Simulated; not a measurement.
TiRu under changes of volume

One of the cells (14.425 Å³/atom); the others are scaled copies at fixed shape and fractional positions:

```
Ru Ti
1.0
     3.06700    0.00000    0.00000
     0.00000    3.06700    0.00000
     0.00000    0.00000    3.06700
Ru Ti
1 1
Cartesian
  0.0000 0.0000 0.0000
  1.5335 1.5335 1.5335
```

```yaml
Program: an electronic-structure code
Functional: LDA
Potentials_or_basis: all-electron LAPW, scalar-relativistic
Cutoff: 269 eV (chosen from the basis error)
Basis_error_allowed: 0.001 eV/atom
k_mesh: 9 × 9 × 9
Occupations: fermi-dirac, width 0.05 eV
Spin: no spin polarisation
```

| volume (Å³/atom) | energy over the lowest point (meV/atom) | pressure (GPa) |
| --- | --- | --- |
| 13.559 | 3.59 | 4.7 |
| 13.848 | 0.00 | -0.8 |
| 14.136 | ? | ? |
| 14.425 | 19.81 | -10.0 |
| 14.713 | 41.36 | -13.9 |
| 15.002 | 69.59 | -17.4 |
| 15.290 | 103.77 | -20.5 |

**Question.** What does the run at 14.136 Å³/atom give?

**Answer.** Energy over the lowest point 5.73 meV/atom; pressure -5.6 GPa.

Worked out: A Birch-Murnaghan fit of order 3 (a polynomial in V^(-2/3)) to the other rows has its minimum at 13.81 Å³/atom with B0 = V·E''(V) = 251 GPa and B' = 4.3. It gives 5.72 meV/atom at 14.136 Å³/atom, against the run's 5.73, and -dE/dV = -5.6 GPa, against -5.6.

Energies are extrapolated to zero smearing.

Run times: 7 timed runs behind this (LDA single point; inputs of 2 atoms) needed 9.2 to 11 s of wall time each (median 9.7 s), on one thread of Arm Neoverse V1. Launch command: `dft run input.yaml --threads 1 --pin off --max-ram 3072MiB --backend cpu --events-out ev --progress --plain --runs-dir out`. The hosts were shared with other jobs. The program was a development build.
